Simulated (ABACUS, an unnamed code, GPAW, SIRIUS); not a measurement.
# The equilibrium volume of SiC

**What was measured.** The equilibrium volume of SiC (Moissanite 3C) (F-43m) is reported as 10.36 Å³/atom at 298 K (pmc:9505936, doi:10.3390/ma15186229). The runs below try to reproduce it.

The structure is cubic, space group F-43m (No. 216). Conventional cell: a = 4.358 Å, b = 4.358 Å, c = 4.358 Å, α = 90.00°, β = 90.00°, γ = 90.00°. Around Si (site symmetry -43m) lie 4 C at 1.89 Å. Around C (site symmetry -43m) lie 4 Si at 1.89 Å.

| rung | level | program and potentials | cutoff (eV) | k mesh | smearing | task | core time | chip | equilibrium volume (Å³/atom) | miss | notes |
| --- | --- | --- | --- | --- | --- | --- | --- | --- | --- | --- | --- |
| GGA | PBEsol | unnamed code, all-electron LAPW, scalar-relativistic | - | 10 × 10 × 10 | fermi-dirac 0.05 | relaxation of cell and atoms | 15 s | Arm Neoverse V1 | 10.34 | -0.2 % | - |
| GGA + dispersion | BP86+D4 | GPAW, PAW data sets generated for this functional | 800 | 10 × 10 × 10 | fermi-dirac 0.05 | equation of state | - | Intel Xeon 6975P-C Granite Rapids | 10.28 | -0.8 % | - |
| GGA + dispersion | PBE+D3(BJ) | GPAW, GPAW PAW data sets (gpaw-data 1.2.1) | 800 | 10 × 10 × 10 | fermi-dirac 0.05 | equation of state | - | AMD EPYC 7B13 Zen 3 | 10.35 | -0.1 % | - |
| GGA | PBE | ABACUS, PseudoDojo NC SR 0.4.1 PBE standard, plane waves | 1116 | 10 × 10 × 10 | fermi-dirac 0.05 | equation of state | - | Intel Xeon Platinum 8488C Sapphire Rapids | 10.50 | +1.4 % | - |
| GGA | PBEsol | SIRIUS, PseudoDojo 0.4.1 PBEsol standard (scalar relativistic) | 1127 | 10 × 10 × 10 | fermi-dirac 0.05 | equation of state | - | Arm Neoverse V1 | 10.34 | -0.2 % | - |

Times are single runs on shared hosts, so they are rough; meshes, cutoffs and the tasks' sizes weigh on the time. All rows: no spin polarisation. Smearing widths are in eV. Meshes are those of the run's cell of 2 atoms unless a note names another. Relaxations start from the cell shown or near it and stop with a little pressure left. Misses use the values as printed. Runs on faulty files, with rough fits or with known faults for this quantity aren't shown. No row holds spin-orbit coupling.

By rung: GGA 10.34 to 10.50; GGA + dispersion 10.28 to 10.35 (Å³/atom). Measured: 10.36 Å³/atom at 298 K (pmc:9505936, doi:10.3390/ma15186229). Closest is PBE+D3(BJ) (-0.1 %), and PBE misses by +1.4 % on plain settings. The runs are for a static lattice, while measurements hold temperature and zero-point motion.
